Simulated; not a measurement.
# Where the states of BaSi2 lie

```cif
data_structure
_symmetry_space_group_name_H-M 'P-3m1'
_symmetry_Int_Tables_number 164
_cell_length_a 4.0470
_cell_length_b 4.0470
_cell_length_c 5.3300
_cell_angle_alpha 90.000
_cell_angle_beta 90.000
_cell_angle_gamma 120.000
_cell_volume 75.60
loop_
_atom_site_label
_atom_site_type_symbol
_atom_site_symmetry_multiplicity
_atom_site_Wyckoff_symbol
_atom_site_fract_x
_atom_site_fract_y
_atom_site_fract_z
_atom_site_occupancy
Ba1 Ba 1 a 0.00000 0.00000 0.00000 1
Si1 Si 2 d 0.33333 0.66667 0.43200 1
```

The runs use the primitive cell with vectors (4.047, 0.000, 0.000), (-2.023, 3.505, 0.000), (0.000, 0.000, 5.330) Å, to which the k mesh refers.

The cell is COD entry 1527353, as deposited and not checked against the literature; nothing was relaxed.

Spin–orbit coupling is left out, though it moves levels of the heavy atoms by tenths of an eV or more.

The calculation used an electronic-structure code, DFT, PBE, all-electron LAPW, scalar-relativistic.

Numerical set-up: a Γ-centred 9×9×6 k mesh, Fermi–Dirac smearing of 0.05 eV, basis error target 0.5 meV/atom, no spin polarisation.

States per eV and cell, averaged over 0.6 eV, from -11.2 to 1.8 eV, with energies (bin centres) from the Fermi level; empty bins are left out. 

```csv
E (eV),total
-11.0,0.02
-10.4,0.33
-9.8,0.92
-9.2,1.20
-8.6,0.78
-8.0,0.12
-7.4,0.62
-6.8,0.86
-6.2,0.51
-5.6,0.41
-5.0,0.34
-4.4,0.64
-3.8,0.95
-3.2,1.85
-2.6,2.71
-2.0,1.10
-1.4,1.16
-0.8,1.36
-0.2,0.88
0.4,0.78
1.0,1.69
1.6,2.10
```

The run behind this (3 atoms in its input) took 25 s (wall time) on one thread (processor not recorded). The program was a development build.
